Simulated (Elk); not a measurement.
Momentum density of Ag3SI (R3)

```
CELL_PARAMETERS angstrom
3.44169 1.98706 2.81013
-3.44169 1.98706 2.81013
0.00000 -3.97412 2.81013
ATOMIC_POSITIONS crystal
Ag 0.53000 0.88950 0.01750
Ag 0.01750 0.53000 0.88950
Ag 0.88950 0.01750 0.53000
S 0.03190 0.03190 0.03190
I 0.50000 0.50000 0.50000
```

Computed, not measured; unless marked otherwise by LDA, all-electron APW+lo in Elk 11.2.3 with local patches, scalar-relativistic. k mesh 4×4×4, Fermi-Dirac smearing of 0.027 eV, RKmax 7.5. Cell and positions are as listed in the database, not relaxed. The structure is one entry of a database and needn't be the stable phase.

The momentum density of the 80 electrons in bands (cores left out) is summed up to 8 bohr⁻¹ and integrated over planes: J(p) = ∬ ρ(p) d²p⊥, in electrons a cell per bohr⁻¹, impulse approximation, no correlation correction.

Q: What are the directional profiles (Cartesian directions)?

A: 

| p (bohr⁻¹) | J[x] | J[y] | J[z] |
| --- | --- | --- | --- |
| 0.00 | 26.536 | 26.510 | 26.496 |
| 0.25 | 25.578 | 25.563 | 25.627 |
| 0.50 | 22.726 | 22.729 | 22.563 |
| 0.75 | 18.552 | 18.621 | 18.806 |
| 1.00 | 14.908 | 14.880 | 14.786 |
| 1.25 | 12.179 | 12.160 | 12.148 |
| 1.50 | 9.834 | 9.827 | 9.856 |
| 1.75 | 7.801 | 7.810 | 7.814 |
| 2.00 | 6.146 | 6.149 | 6.161 |
| 2.25 | 4.788 | 4.797 | 4.806 |
| 2.50 | 3.688 | 3.689 | 3.676 |
| 2.75 | 2.794 | 2.787 | 2.784 |
| 3.00 | 2.100 | 2.091 | 2.095 |
| 3.25 | 1.571 | 1.575 | 1.576 |
| 3.50 | 1.199 | 1.205 | 1.205 |
| 3.75 | 0.924 | 0.925 | 0.924 |
| 4.00 | 0.715 | 0.712 | 0.710 |

Q: How many electrons have |p| along the first direction under 4 bohr⁻¹, and how large is the anisotropy?

A: Twice the area under J[x] is 74.21 (the cutoff trims the planes, and the coarse grid in p adds an error of a per cent or so) of 80; the rest lies at higher momentum, in the tails that orthogonality to the cores and any tightly bound shells give, or beyond the cutoff. Against J[x], the largest difference is J[z] − J[x] near p = 0.75, 0.254, or 1.0 % of J(0).

Limits of these numbers: this read-out of Elk was held against a second program or published values on a few crystals only; momentum cutoff trims the tails of tight shells.

Timing: the Elk run behind this (5 atoms in its input, one SCF iteration) took 6.3 min on 2 threads of Arm Neoverse N1. Launch command: `OMP_NUM_THREADS=2 elk`. The host was shared with other jobs.
